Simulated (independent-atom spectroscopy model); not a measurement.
# Ion backscattering of KTe

Material: KTe, density 3.17 g/cm³ (from a cell in the Crystallography Open Database). Calculated for a thin film: kinematic factor at the mean atomic weight, Rutherford cross section in the laboratory frame with L'Ecuyer screening, area = atoms × cross section. Energy loss, isotope splitting and nuclear resonances are left out, resolution is ideal, and atoms about as light as the ion give no peak.

Conditions: 2 MeV ⁴He ions, scattering angle 165°.

```
energy (keV)  assignment  relative intensity  kinematic factor  cross section (b/sr)
        1335           K                13.2            0.6677                 0.473
        1768          Te               100.0            0.8839                  3.58
```

Q: How do the shares of the listed intensity compare with the atomic fractions?

A: Te: 88.3 % of the intensity, 50.0 % of the atoms; K: 11.7 % of the intensity, 50.0 % of the atoms. The Rutherford cross section grows roughly as Z².
